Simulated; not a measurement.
MoSe2, DFT, LDA, all-electron PAW with datasets made for the crystal, scalar-relativistic, run on 1 thread of Intel(R) Xeon(R) Platinum 8488C (Sapphire Rapids) on a shared host.

The cell comes from COD entry 1528933, which wasn't checked; take it as a given geometry. The listed cell was then made from it by scaling, straining or moving an atom.

Command: `dft run input.yaml --threads 1 --pin off --max-ram 6144MiB --backend cpu --events-out ev --progress --plain --runs-dir out`

```yaml
crystal:
  lattice:
    - [1.5966209179, 0.9218095167, 6.464]
    - [-1.5966209179, 0.9218095167, 6.464]
    - [0.0, -1.8436190335, 6.464]
  atoms:
    - { symbol: Mo, position: [0.6667, 0.6667, 0.6667] }
    - { symbol: Se, position: [0.2503666667, 0.2503666667, 0.2503666667] }
    - { symbol: Se, position: [0.4167, 0.4167, 0.4167] }
kpoints:
  mp_grid: { grid: [13, 13, 13] }
scf:
  occupations: { method: fermi_dirac, width: 0.08 }
hamiltonian:
  xc: lda
  pseudopotentials: { kind: all_electron, datasets: crystal }
output:
  forces: true
  stress: true
  eigenvalues: true
  efg: { contact_densities: true }
```

(1) How large is the problem that the program sets up?

(2) About how long does it take, and how much memory does it use?

(3) And the same cell and mesh by frozen-core PAW, asked for forces, stress, eigenvalues, efg, write_density, write_potential, elf, on the same hardware?

## Answers

(1) 231 irreducible k-points, 697 plane waves at Γ, 15 bands.

(2) 54 s of wall time for 11 SCF iterations, with a peak of 1.3 GiB. Times on shared machines scatter by tens of per cent.

(3) 30 s, peak memory 0.68 GiB.
